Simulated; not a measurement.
## BiAu₂: pressure against volume

BiAu₂, Fd-3m, a = 8.085 Å. The structure is a COD entry; whether it is the stable form wasn't checked. The program: PBE, PAW, 420 eV, Γ-centred 8×8×8 mesh on 6 atoms, Gaussian smearing 0.10 eV; no spin polarisation. Symmetry fixes shape and atoms, so the cell is only scaled; pressure is positive in compression.

```tsv
V (Å³/atom)	P (GPa)
19.378	?
20.039	12.33
20.699	7.40
21.360	3.33
22.020	-0.04
22.681	-2.81
23.342	-5.08
24.222	-7.48
```

**Question.** Take V0 = 22.020 Å³/atom, count pressures from its P0 = -0.04 GPa, fit the third-order Birch–Murnaghan form to the other rows, and predict the missing pressure.

**Answer.** With the Eulerian strain f = ½[(V0/V)^(2/3) − 1] and y = (P − P0)/[3f(1 + 2f)^(5/2)], the form is the line y = B0 + 1.5 B0 (B0′ − 4) f. Rows (f, y): 0.03243, 108.7; 0.02105, 106.3; 0.01025, 104.2; -0.00976, 99.4; -0.01906, 97.1; -0.03078, 94.4. Means f = 0.0006883, y = 101.68; Σ(Δf)² = 0.003003, ΣΔfΔy = 0.6844; the slope is their ratio. y = 101.5 + 227.9 f GPa, so B0 = 101.5 GPa and B0′ = 4 + 2 × (227.9)/(3 × 101.5) = 5.50. At V = 19.378, f = 0.04447, y = 111.63 and P = 18.39 GPa. The run gave 18.30 GPa, so the fit is 0.09 GPa too high, a small miss on the scale of the series.

Spin–orbit coupling is left out, which can shift energies with elements as heavy as these.

Wall time of the runs with 6 atoms in the input, where recorded: PBE single point (7 runs), 11 to 17 s each; PBE cell relaxation, 88 s. They ran on one thread of Arm Neoverse V2. Launch command: `dft run input.yaml --threads 1 --pin off --max-ram 2560MiB --backend cpu --events-out ev --progress --plain --runs-dir out`. Each time covers all that its run computed. The hosts were shared, and the program was a development build.
